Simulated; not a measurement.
LaMg: levels along high-symmetry lines

```
La Mg
1.0
     3.96500    0.00000    0.00000
     0.00000    3.96500    0.00000
     0.00000    0.00000    3.96500
La Mg
1 1
Direct
  0.50000 0.50000 0.50000
  0.00000 0.00000 0.00000
```

Atom numbers follow the list: La1, Mg2.

The geometry is COD entry 9008820, unchecked; take it as a test cell.

No spin–orbit coupling, which matters for the heavy atoms here.

Level of theory: DFT, LDA, all-electron LAPW, scalar-relativistic.

Settings: a Γ-centred 10×10×10 k mesh, Fermi–Dirac smearing of 0.08 eV, basis error target 0.25 meV/atom, no spin polarisation.

Points in fractions of the reciprocal vectors of this cell: Γ (0, 0, 0), X (0, 0.5, 0), M (0.5, 0.5, 0), R (0.5, 0.5, 0.5). The path joins them by straight lines in the order Γ–X–M–Γ–R–X–R–M; legs that retrace an earlier one aren't tabulated. Energies are in eV from the Fermi level.

Problem. List the levels at Γ between -5 and 1 eV.

Solution. -4.81, -0.56 (×2).

Problem. List the levels at R between -5 and 1 eV.

Solution. -1.52 (×3), 0.16.

Problem. List the levels at M between -5 and 1 eV.

Solution. -2.87, -0.17, 0.54 (×2).

Problem. What is the band gap?

Solution. none: with an odd electron count and no spin polarisation the bands can't all be full, a metal in this set-up (spin order or a larger cell could open a gap).

Cost: the run behind this (2 atoms in its input) took 17 s (wall time) on one thread of Arm Neoverse V2, with a peak memory of 0.33 GiB. The command was `dft run input.yaml --threads 1 --pin off --max-ram 3072MiB --backend cpu --events-out ev --progress --plain --runs-dir out`. The host was shared, and the program was a development build.
